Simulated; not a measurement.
## CaF₂ (P4/mmm), a vibration from a frozen displacement

The calculation used DFT r2SCAN, scalar-relativistic, plane waves, PAW. The runs took a 500 eV cutoff, a Γ-centred 6×6×8 mesh and Gaussian smearing (0.05 eV). No spin polarisation. Energies are free energies at this smearing, counted from the undisturbed cell; pressure is positive in compression.

The starting cell (relaxed at this level; this form isn't the usual structure):

```
CELL_PARAMETERS angstrom
3.69709 0.00000 0.00000
0.00000 3.69709 0.00000
0.00000 0.00000 2.97937
ATOMIC_POSITIONS crystal
Ca 0.00000 0.00000 0.50000
F 0.00000 0.50000 0.00000
F 0.50000 0.00000 0.00000
```

Every Ca atom is moved by x along the Cartesian unit vector (0.000, 0.000, 1.000); the cell and all other atoms stay fixed. The cell's volume is 40.72 Å³; the moved atoms weigh 40.078 u together and the others 37.997 u. Some rows repeat others by symmetry and weren't run.

```
  x (Å)  ΔE (meV/cell) total force on the moved atoms along the move (eV/Å) pressure (GPa)
-0.2000          83.56                                                0.8614          1.9511
-0.1750          63.51                                                0.7433          1.5038
-0.1500          46.36                                                0.6293          1.1160
-0.1250          32.01                                                0.5188          0.7878
-0.1000          20.39                                                0.4114          0.5193
-0.0750          11.43                                                0.3063          0.3104
-0.0500           5.07                                                0.2030          0.1613
-0.0250           1.26                                                0.1012          0.0718
 0.0000           0.00                                                0.0000          0.0419
 0.0250           1.26                                               -0.1012          0.0718
 0.0500           5.07                                               -0.2030          0.1613
 0.0750          11.43                                               -0.3063          0.3104
 0.1000          20.39                                               -0.4114          0.5193
 0.1250          32.01                                               -0.5188          0.7878
 0.1500          46.36                                               -0.6293          1.1160
 0.1750          63.51                                               -0.7433          1.5038
 0.2000          83.56                                               -0.8614          1.9511
```

Problem. What frequency belongs to this motion?

Solution. The force constant is k = −dF/dx = 4.048 eV/Å², from the parabola through x = -0.0250, 0 and 0.0250. In every cell the moved atoms swing against the rest, so the mass is μ = m₁m₂/(m₁ + m₂) = 19.505 u, and ν̃ = 521.5 cm⁻¹ × √(|k|/μ) = 238 cm⁻¹. To first order in x, and within 1 %, the force on every atom lies along the move and, within each of the two groups, in proportion to the atom's mass, so this is itself a mode at the zone centre of this cell, taken without macroscopic field (the transverse frequency in a polar insulator).

Problem. How far does the harmonic law reach?

Solution. At x = -0.200 Å, kx²/2 = 80.96 meV against the computed 83.56 meV (+3.2 %): the well is still close to harmonic there.

Problem. The pressure changes with x². What does that say about the frequency under compression?

Solution. With E = k(V)x²/2, k ∝ V^(−2γ) and x scaling with the cell as V^(1/3), P − P0 = −∂E/∂V = (2γ − 2/3) ΔE/V. At x = 0.0500 Å, V(P − P0) = 40.72 × 0.11935 / 160.2 eV = 30.34 meV and ΔE = 5.07 meV, so γ = 1/3 + V(P − P0)/(2ΔE) = 3.33. This is the Grüneisen parameter of the motion under uniform scaling of the cell: shrinking the cell evenly by 1 % in volume raises the frequency by about 3.33 %.

Cost: 9 runs of about 1.9 core-minutes in all, on Intel Xeon Processor @ 2.50GHz (Skylake/Cascade Lake) (shared hosts).